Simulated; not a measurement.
BaAlGeH, a database entry at a rescaled volume

```
Ba Al Ge H
1.0
     2.16536    3.75051    0.00000
    -2.16536    3.75051    0.00000
     0.00000    0.00000    5.19911
Ba Al Ge H
1 1 1 1
Direct
  0.00000 0.00000 0.00000
  0.66667 0.66667 0.53950
  0.33333 0.33333 0.45510
  0.66667 0.66667 0.87030
```

The numbers come from plane-wave PAW DFT: r2SCAN, no spin polarisation, 500 eV, 7×7×5 Γ-centred k points, fermi-dirac occupations (width 0.0241 eV). Nothing was relaxed.

Stress: The pressure is 0.9 GPa (compression positive), so with the atoms held at these fractions the cell would first expand.
Forces: Nearly at rest: the largest force is 0.030 eV/Å.
Charges: Bader charges in e: Ba +1.29, Al +1.76, Ge -2.24, H -0.82. In the mean Al gives up most and Ge takes most.
Formation energy: -0.64 eV an atom against the elements' usual phases (free molecules for gases, crystals otherwise, with no correction for O₂ or N₂), so it is bound against them; other compounds may still compete. Relaxing would lower it.
Electronic structure: The gap is 1.08 eV, indirect (the least direct gap found is 1.48 eV). A semilocal functional usually gives too small a gap.

Origin: a database entry at a rescaled volume.

Run time: the run behind this (4 atoms in its input) took 1.7 min (wall time) on one thread (processor not recorded). The program was a development build.
